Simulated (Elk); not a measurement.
Ta₂N, DFT, PBE, all-electron APW+lo, Dirac cores, scalar-relativistic bands (Elk 11.2.3 with local patches), on 1 thread of AMD EPYC 7R43 64-Core Processor (Zen 3) (shared host).

Command: `OMP_NUM_THREADS=1 elk`

```
tasks
  0

xctype
  20

rgkmax
  7.0

gmaxvr
  12.0

lmaxapw
  8

lmaxo
  6

lmaxi
  3

nrmtscf
  1.5

nempty
  5

epspot
  1e-06

epsengy
  1e-05

maxscl
  120

lradstp
  4

swidth
  0.003

sppath
  './'

avec
  5.86930037048 0.00000000000 0.00000000000
  -2.93465018524 5.08296322325 0.00000000000
  0.00000000000 0.00000000000 9.34734130285

atoms
  2
  'Ta.in'
  2
  0.333333333000 0.666666667000 0.252010000000   0.000 0.000 0.000
  0.666666667000 0.333333333000 0.747990000000   0.000 0.000 0.000
  'N.in'
  1
  0.000000000000 0.000000000000 0.000000000000   0.000 0.000 0.000

ngridk
  9 9 5
```

Sphere radii: Ta 2.38, N 1.53 bohr.

**Question.** How large is the problem that the program sets up?

**Answer.** 50 irreducible k-points, 235 basis functions at the first k-point.

**Question.** About how long does it take, and how much memory?

**Answer.** 40 s of wall time for 19 SCF iterations, with a peak of 0.06 GiB. Times on shared machines scatter by tens of per cent.
